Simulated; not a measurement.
Rb₂Te (Fm-3m): elastic constants by finite strains

Computed with PBEsol, all-electron PAW, datasets made for the crystal, scalar-relativistic; not a measurement.

Cell and atoms were relaxed beforehand by PAW with this functional.

The structure is one entry of a database and needn't be the stable phase.

Command:

```sh
dft run input.yaml --threads 2 --pin off --max-ram 5120MiB --backend cpu --events-out ev --progress --plain --runs-dir out
```

Input:

```yaml
crystal:
  lattice:
    - [0.0, 4.21290309169, 4.21290309169]
    - [4.21290309169, 0.0, 4.21290309169]
    - [4.21290309169, 4.21290309169, 0.0]
  atoms:
    - { symbol: Rb, position: [0.25, 0.25, 0.25] }
    - { symbol: Rb, position: [0.75, 0.75, 0.75] }
    - { symbol: Te, position: [0.0, 0.0, 0.0] }
kpoints:
  mp_grid: { grid: [4, 4, 4] }
scf:
  occupations: { method: fixed }
hamiltonian:
  xc: pbesol
  pseudopotentials: { kind: all_electron, datasets: crystal }
elastic:
  mode: relaxed_ion
  stencil: two_point
  amplitude: 0.005
```

Output:

```
Warning: RAYON_NUM_THREADS=2 ignored (pool sized by the plan → 2); use --threads N
hamiltonian.pseudopotentials.datasets: crystal makes datasets for this crystal and solves the spheres of its atoms anew in each pass: cutoff 200.0 eV, the density's 800.0 eV; recipe f8ee7c69d504.33, for an error of 0.50 meV an ...
Engine: dft, aarch64-unknown-linux-gnu
Pseudopotentials: kind: all_electron
Pseudopotential: Rb, paw, valence charge 9, recommended cutoff 200 eV (normal), crystal/all_electron/pbesol/scalar/gaussian/Rb, Koelling and Harmon's equation, gaussian nucleus
Pseudopotential: Te, paw, valence charge 16, recommended cutoff 200 eV (normal), crystal/all_electron/pbesol/scalar/gaussian/Te, Koelling and Harmon's equation, gaussian nucleus
Functional definition: PBEsol
  exchange = pbesol_x
  correlation = pbesol_c
davidson cushion auto → on  (no smearing: the cushion is to keep the highest requested band from converging to the state above it; pin scf.eigensolver.cushion to override)
Crystal: 3 atoms, lattice volume = 149.546 Å³
Basis set: ecut = 200 eV, 941 PW (Γ), exchange–correlation on 60×60×60 points (8 copies of the dense FFT grid, shifted against one another)
Bands: 16, of which v1, the nominal top of the filled ones, is band 12 counted from 1 (11 counted from 0)
Symmetry: 48 space group operations
Space group: Fm-3m (ITA 225), of the structure as read, at distance tolerance 5.3e-5 Å
k-points: 8 of 64
Non-local potential: Rb, projectors of the file, l = 0: 2, l = 1: 2, l = 2: 2
Non-local potential: Te, projectors of the file, l = 0: 1, l = 1: 1
PAW form: soft (Blöchl's): semilocal exchange-correlation on the pseudo side does not see the compensation charge
PAW one-centre angular grid: Rb, 110 points (default); XC on its mesh's 1897 points in the sphere
PAW one-centre angular grid: Te, 110 points (default); XC on its mesh's 1857 points in the sphere
Initial density: superposition of atomic densities (neutral atoms: chi_scale 0, normalization atom)
Initial wavefunctions: pseudopotential atomic-orbital guess
Functional: x = pbesol(κ = 0.804, μ = 0.12345679012345678), c = pbesol(β = 0.046)
iter 1 solved again at ethr=1.12e-2 eV; its pass at ethr=1.00e-1 eV (dr2=2.68e0 eV) is discarded
SCF iter   1: F=—  HF=-346954.302981 eV  |F-HF|=—  |Δ(HF+E_count)|=         —  Δρ=2.12e-2  dr2=2.63e0  ethr=1.12e-2  ⟨swp⟩=5.4  Hψ=791  notcnv=0
preconditioner: auto → none  [insulator: Δε(μ)=2.887 eV  Ē_g=11.558 eV  n_scr=14 (ndim 8)  ℏωp=13.6 eV  f_vac=0.000  ε∞_Penn≈2.4]
iter 2 solved again at ethr=7.21e-4 eV; its pass at ethr=1.09e-2 eV (dr2=1.73e-1 eV) is discarded
SCF iter   2: F=—  HF=-346953.467187 eV  |F-HF|=—  |Δ(HF+E_count)|=   8.36e-1  Δρ=9.36e-3  dr2=1.81e-1  ethr=7.21e-4  ⟨swp⟩=3.6  Hψ=714  notcnv=0
SCF iter   3: F=—  HF=-346953.434963 eV  |F-HF|=—  |Δ(HF+E_count)|=   3.22e-2  Δρ=3.69e-3  dr2=3.19e-2  ethr=7.21e-4  ⟨swp⟩=3.0  Hψ=326  notcnv=0
SCF iter   4: F=—  HF=-346953.443202 eV  |F-HF|=—  |Δ(HF+E_count)|=   8.24e-3  Δρ=3.27e-4  dr2=3.08e-4  ethr=1.33e-4  ⟨swp⟩=4.0  Hψ=350  notcnv=0
SCF iter   5: F=—  HF=-346953.444872 eV  |F-HF|=—  |Δ(HF+E_count)|=   1.67e-3  Δρ=1.66e-4  dr2=2.21e-5  ethr=1.28e-6  ⟨swp⟩=5.1  Hψ=464  notcnv=0  defer=1
[... 133 lines left out ...]
SCF 11 converged in 21 iterations: F = -346953.444820 eV  dr2 = 2.54e-20
SCF converged after 25 iterations
Free energy (F): -346953.444883 eV
Harris-Foulkes:  -346953.444883 eV  (|F-HF|=0.00e0)
Internal energy: -346953.444883 eV  (E = F + TS)
E sigma→0 (E₀):  -346953.444883 eV
Past the cutoff: the bands carry plane waves up to 1.75 times it, of which those up to 1.5 times it add -0.000248 eV an atom, each by itself; the spheres take 0.000141 eV an atom off the energy for waves past 1.75 times it
By the cutoff:   a pressure is off by up to 0.005 GPa (1.2 times the spheres' own share and the shells' term, over an atom's volume, and 0.004 GPa: a bound that held against runs at twice the plane waves)
Past the cutoffs: a stress includes 0.0006 GPa for waves and charges beyond them, in addition to the slope of what the spheres take
In the spheres:  the bands' charges fall short by 2.0e-6 e at most (sound up to 1e-3), those of shells solved beside the bands by 3.5e-7 e (sound up to 5e-4)
Fermi energy:    4.179110 eV
--- Per-component energies (eV) ---
  E_band       = -148.834146
  E_kinetic    = 368.718798
  E_local      = -2802.798015  (includes V_loc(G=0)·N_el)
  E_nonlocal   = 57.490617
  E_hartree    = 1277.512316
  E_xc         = -260.060791
  E_vxc        = -317.645188  (∫ρ·V_xc dr)
  E_paw        = -349959.998139  (= ΣΔE_a)
  E_vpaw       = -6558.489358  (= ΣTr[D̂ρ^β])
  E_ewald      = -2183.174037
  E_smearing   = -0.000000  (= −TS)
  E_closure    = 6548.864368  (closes the sum)
  Σ components = -346953.444883   (vs F -346953.444883, Δ=0.00e0)
  The terms above E_closure are by the made datasets' own strengths, without shells solved beside the bands.
--- Forces (eV/Å), atoms counted from 1 ---
  atom   1  Rb    -0.00000000    -0.00000000     0.00000000
  atom   2  Rb    -0.00000000    -0.00000000    -0.00000000
  atom   3  Te    -0.00000000    -0.00000000    -0.00000000
  max |Σ_I F_I| component: 2.54e-17 eV/Å
--- Stress (GPa, compression-positive) ---
        0.030917       0.000000       0.000000
        0.000000       0.030917      -0.000000
        0.000000      -0.000000       0.030917
  P = ⅓ Tr σ = 0.0309 GPa (0.309 kbar)
  It holds what live shells' own plane waves past their cutoff add
--- Elastic constants: 2 strain directions × 2 members + reference (group order 48) ---
  dense FFT box of the reference and of every strained cell: 30×30×30
  strains applied: 11, 23; error gains: componentwise 1.00 (the most a stress slope's error grows in a printed constant), spectral 1.73 (1 for all six strains in a standard setting)
  C = ∂σ_k/∂η_j (tension-positive GPa; Voigt order 11 22 33 23 13 12):
        21.200      8.727      8.727     -0.000      0.000      0.000
         8.727     21.200      8.727      0.000      0.000      0.000
         8.727      8.727     21.200      0.000      0.000      0.000
        -0.000      0.000      0.000      5.363     -0.000     -0.000
        -0.000      0.000      0.000      0.000      5.363     -0.000
        -0.000      0.000      0.000     -0.000     -0.000      5.363
  reference stress σ⁰ (GPa):     -0.031     -0.031     -0.031      0.000     -0.000     -0.000
  C* (energy form; C + prestress term) asymmetry max|C*_kj − C*_jk| = 1.776e-15 GPa — a small one proves nothing (zero by symmetry where the batch's group is 432, −43m or m−3m); a large one is finite-difference/SCF noise where ...
  moduli (Voigt/Reuss/Hill, GPa): K = 12.88/12.88/12.88   G = 5.71/5.68/5.70   E = 14.90   ν = 0.307
  mechanically stable: yes (min eigenvalue of sym C = 5.36 GPa)
  where every solve meets its electron count the energy-path curvature estimates C_jj along a normal strain and C_jj − ¼(σ⁰_aa + σ⁰_bb) along a shear (ab), closely only under elastic.basis: deformed
  strain η (Voigt 11):  stress-route row diagonal C_11 = 21.20 GPa, energy-path curvature d²(F+E_count)/dδ²/Ω₀ = 21.30 GPa
         δ    σ_11 (GPa)             F (eV)   n_scf  n_hpsi   n_pw
    -5.000e-3      -0.1375     -346953.4444888      23   13654    982   relax 0 steps, max|allowed force component| 2.78e-17 eV/Å
     5.000e-3       0.0745     -346953.4447801      23   13849    982   relax 0 steps, max|allowed force component| 2.78e-17 eV/Å
  strain η (Voigt 23):  stress-route row diagonal C_44 = 5.36 GPa, energy-path curvature d²(F+E_count)/dδ²/Ω₀ = 5.42 GPa
         δ    σ_23 (GPa)             F (eV)   n_scf  n_hpsi   n_pw
    -5.000e-3      -0.0268     -346953.4448198      21   21782    982   relax 4 steps, max|allowed force component| 1.16e-8 eV/Å
     5.000e-3       0.0268     -346953.4448198      21   21891    982   relax 2 steps, max|allowed force component| 2.71e-7 eV/Å
```

The calculation finished and met its thresholds.

Strained cells:

Elastic constants of a crystal by Kohn-Sham DFT: slopes of the stress over finite engineering strains of the given cell, Voigt indices, Cartesian axes as in the input; stress of each strained cell less that at rest, tension positive.

```csv
strain component,strain,stress xx (GPa),stress yy (GPa),stress zz (GPa),stress yz (GPa),stress xz (GPa),stress xy (GPa),relaxation steps
xx,-0.005,-0.1066,-0.0445,-0.0445,0,0,0,0
xx,0.005,0.1054,0.0428,0.0428,0,0,0,0
yz,-0.005,-0.0002,0,0,-0.0268,0,0,4
yz,0.005,-0.0002,0,0,0.0268,0,0,2
```

Elastic constants:

```
Pressure at rest         : 0.031 GPa
Least elastic eigenvalue : 5.36 GPa
Elastically stable       : yes
```

```tsv
index	elastic (GPa)
11	21.2
12	8.73
44	5.36
```

**Elastic moduli**

Hill averages of a grain aggregate, Debye temperature from the mean sound speed over directions.

| Item | Value |
| --- | --- |
| Bulk modulus | 12.88 GPa |
| Shear modulus | 5.697 GPa |
| Young modulus | 14.9 GPa |
| Poisson ratio | 0.3073 |
| Bulk over shear modulus | 2.262 |
| Elastic anisotropy index | 0.0274 |
| Least young modulus | 14.13 GPa |
| Largest young modulus | 16.11 GPa |
| Longitudinal sound speed | 2486 m/s |
| Transverse sound speed | 1311 m/s |
| Elastic debye temperature | 118.5 K |
| Linear compressibility (x, y, z) | 25.87, 25.87, 25.87 1/TPa |
| Zener ratio | 0.8599 |
| Cauchy pressure | 3.36 GPa |

It took 43 s on 2 threads of Arm Neoverse V2, on a shared host, peak memory 0.59 GiB.
